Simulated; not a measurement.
Input for the program (plane-wave DFT, PAW):

```yaml
crystal:
  lattice:
    - [4.118137933, 0.0, 0.0]
    - [0.0, 4.118137933, 0.0]
    - [0.0, 0.0, 4.118137933]
  atoms:
    - { symbol: Sc, position: [0.0, 0.0, 0.0] }
    - { symbol: F, position: [0.5, 0.0, 0.0] }
    - { symbol: F, position: [0.0, 0.5, 0.0] }
    - { symbol: F, position: [0.0, 0.0, 0.5] }
basis:
  ecutwfc: 420
kpoints:
  mp_grid: { grid: [6, 6, 6] }
hamiltonian:
  xc: pbe
scf:
  occupations: { method: gaussian, width: 0.02 }
output:
  forces: true
  stress: true
  eigenvalues: true
```

It can be run as
```bash
dft run input.yaml --threads 1 --pin off --backend cpu --events-out ev --progress --plain --runs-dir out  # memory cap (--max-ram) not shown
```

These are results of DFT PBE, scalar-relativistic, plane waves, PAW, not measurements.

From the run's log, abridged (iterations and final results):

```
SCF iter   1: F=—  HF=-4568.431608 eV  |F-HF|=—  |Δ(HF+E_count)|=         —  Δρ=6.08e-4  dr2=1.48e-4  ethr=1.77e-3  ⟨swp⟩=5.8  Hψ=1729  notcnv=0
SCF iter   2: F=—  HF=-4568.432199 eV  |F-HF|=—  |Δ(HF+E_count)|=   5.91e-4  Δρ=3.97e-4  dr2=3.40e-5  ethr=4.62e-7  ⟨swp⟩=2.4  Hψ=978  notcnv=0
SCF iter   3: F=—  HF=-4568.433258 eV  |F-HF|=—  |Δ(HF+E_count)|=   1.06e-3  Δρ=1.71e-4  dr2=8.21e-6  ethr=1.06e-7  ⟨swp⟩=2.0  Hψ=700  notcnv=0
SCF iter   4: F=—  HF=-4568.433284 eV  |F-HF|=—  |Δ(HF+E_count)|=   2.61e-5  Δρ=6.25e-5  dr2=1.30e-6  ethr=2.57e-8  ⟨swp⟩=2.2  Hψ=584  notcnv=0
SCF iter   5: F=—  HF=-4568.433289 eV  |F-HF|=—  |Δ(HF+E_count)|=   4.56e-6  Δρ=1.45e-5  dr2=1.10e-7  ethr=4.05e-9  ⟨swp⟩=2.1  Hψ=558  notcnv=0
SCF iter   6: F=-4568.433289 eV  HF=-4568.433289 eV  |F-HF|=3.67e-10  |Δ(HF+E_count)|=   2.12e-7  Δρ=1.42e-6  dr2=2.10e-9  ethr=3.13e-10  ⟨swp⟩=4.0  Hψ=1234  notcnv=0
SCF 1 converged in 6 iterations: F = -4568.433289 eV  dr2 = 2.10e-9
SCF converged after 6 iterations
Free energy (F): -4568.433289 eV
Harris-Foulkes:  -4568.433289 eV  (|F-HF|=3.67e-10)
Internal energy: -4568.433289 eV  (E = F + TS)
E sigma→0 (E₀):  -4568.433289 eV
Fermi energy:    2.165668 eV
--- Per-component energies (eV) ---
  E_band       = -409.561490
  E_kinetic    = 878.575503
  E_local      = -3438.497542  (includes V_loc(G=0)·N_el)
  E_nonlocal   = 296.262492
  E_hartree    = 1300.606751
  E_xc         = -344.416583
  E_vxc        = -436.710210  (∫ρ·V_xc dr)
  E_paw        = -1554.648785  (= ΣΔE_a)
  E_vpaw       = -310.410199  (= ΣTr[D̂ρ^β])
  E_aug_tail   = 0.006306  (compensation charges beyond the density's cutoff)
  E_ewald      = -1706.321431
  E_smearing   =  0.000000  (= −TS)
--- Forces (eV/Å), atoms counted from 1 ---
  atom   1  Sc     0.00000000     0.00000000     0.00000000
  atom   2  F      0.00000000     0.00000000     0.00000000
  atom   3  F      0.00000000     0.00000000     0.00000000
  atom   4  F      0.00000000     0.00000000     0.00000000
--- Stress (GPa, compression-positive) ---
       -3.315407       0.000000       0.000000
        0.000000      -3.315407       0.000000
        0.000000       0.000000      -3.315407
  P = ⅓ Tr σ = -3.3154 GPa (-33.154 kbar)
--- Band table (eV; the first three rows and the last of 20) ---
  k-point 0: bands = ["-47.2651", "-25.8646", "-25.8646", "-25.8646", "-20.7037", "-20.4577", "-20.4577", "-2.5006", "-2.5006", "-2.5006", "-1.3030", "-1.3030", "-1.3030", "-1.3010", "-1.3010", "-1.3010", "5.1287", "5.1287", "5.1287", "6.4701"]
  k-point 1: bands = ["-47.2644", "-25.9388", "-25.8640", "-25.8640", "-20.6578", "-20.4567", "-20.3479", "-2.7618", "-2.4704", "-2.4704", "-1.5222", "-1.4168", "-1.4168", "-1.3286", "-1.2997", "-1.2997", "5.1363", "5.3150", "5.3150", "6.4758"]
  k-point 2: bands = ["-47.2629", "-26.0780", "-25.8626", "-25.8626", "-20.6247", "-20.4548", "-20.0732", "-3.3595", "-2.3885", "-2.3885", "-1.7904", "-1.6565", "-1.6565", "-1.3790", "-1.2954", "-1.2954", "5.1514", "5.6849", "5.6849", "6.4869"]
  k-point 19: bands = ["-47.2565", "-26.1369", "-26.1369", "-26.1369", "-19.9200", "-19.9200", "-19.9200", "-3.7801", "-3.5837", "-3.5837", "-2.7675", "-2.7675", "-2.7675", "-0.7974", "-0.7974", "-0.7974", "6.4659", "6.4659", "6.4659", "9.0092"]
```

The run converged.

Run time: the PBE single point behind this (4 atoms in its input) took 1.2 s on one thread (processor not recorded). The program was a development build.
